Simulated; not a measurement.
SnS:

```xyz
2
Lattice="0.0000 2.9000 2.9000 2.9000 0.0000 2.9000 2.9000 2.9000 0.0000" Properties=species:S:1:pos:R:3 pbc="T T T"
Sn    2.9000    2.9000    2.9000
S     0.0000    0.0000    0.0000
```

Measurements of this composition are mostly on another form, of space group No. 62.

Base run:

| Property | Result |
| --- | --- |
| Program | unnamed code |
| Functional | LDA |
| Potentials or basis | built-in PAW |
| Cutoff | 420 eV (not typed: the program's choice for these potentials) |
| k mesh | 6 × 6 × 6 |
| Occupations | fermi-dirac, width 0.05 eV |
| Spin | spin-orbit coupling, no magnetisation |

Its results: pressure -3.8 GPa.

Question: The run is repeated on the same cell with these changes: functional from LDA to PBEsol. What comes out?

Answer: Pressure -2.2 GPa.

PBEsol binds less tightly than LDA, so the same cell stands under more pressure.

Caveats: the PAW data sets come from PBE, with cores solved anew for the run's functional, which leaves a small shift of forces and pressure.

Timing: of two timed runs behind this (inputs of 2 atoms), the shorter took 13 s of wall time and the longer 19 s, on 2 threads of Arm Neoverse V1. The hosts were shared, so the times are rough. The program was a development build.
